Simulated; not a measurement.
Band structure of BaGaGeH

```
Ba Ga Ge H
1.0
     4.37580    0.00000    0.00000
    -2.18790    3.78955    0.00000
     0.00000    0.00000    5.26870
Ba Ga Ge H
1 1 1 1
Direct
  0.33333 0.66667 0.00000
  0.00000 0.00000 0.55060
  0.66667 0.33333 0.44630
  0.00000 0.00000 0.88300
```

Atoms are numbered in the order listed.

The conventional cell has a = 4.376 Å, b = 4.376 Å, c = 5.269 Å, α = 90.00°, β = 90.00°, γ = 120.00°. Around Ba (atom 1) lie 3 H at 2.60 Å. Ga (atom 2) has 1 H at 1.75 Å as nearest neighbours. Ge (atom 3) is surrounded by 3 Ga at 2.59 Å. H (atom 4) has 1 Ga at 1.75 Å as nearest neighbours.

The cell is COD entry 4124024, as deposited and not checked against the literature; nothing was relaxed.

No spin–orbit coupling, which matters for the heavy atoms here.

These are results of an electronic-structure code, DFT, PBE, all-electron LAPW, scalar-relativistic, not measurements.

Numerical set-up: a Γ-centred 8×8×6 k mesh, Fermi–Dirac smearing of 0.02 eV, basis error target 1 meV/atom, no spin polarisation.

Points in fractions of the reciprocal vectors of this cell: Γ (0, 0, 0), M (0.5, 0, 0), K (0.333, 0.333, 0), A (0, 0, 0.5), L (0.5, 0, 0.5), H (0.333, 0.333, 0.5). The path joins them by straight lines in the order Γ–M–K–Γ–A–L–H–A–L; legs that retrace an earlier one aren't tabulated. Energies are in eV from the top of the valence band.

(1) List the levels at M between -5 and 4 eV.

(2) List the levels at L between -5 and 4 eV.

(3) List the levels at H between -5 and 4 eV.

(4) What is the band gap?

## Answers

(1) -3.19, -1.22, -0.54, 0.60, 1.80, 3.11, 3.40.

(2) -3.50, -1.69, -0.94, 1.67, 3.36, 3.74.

(3) -3.26, -2.33, -0.58, 3.26, 3.57, 3.89.

(4) 0.05 eV, direct at A (0, 0, 0.5) (so small a gap may close at points that the mesh and path miss).

Time and hardware: the run behind this (4 atoms in its input) took 3.8 min on one thread of Arm Neoverse V1, with a peak memory of 0.62 GiB. The command was `dft run input.yaml --threads 1 --pin off --max-ram 4096MiB --backend cpu --events-out ev --progress --plain --runs-dir out`. The host was shared with other jobs. The program was a development build.
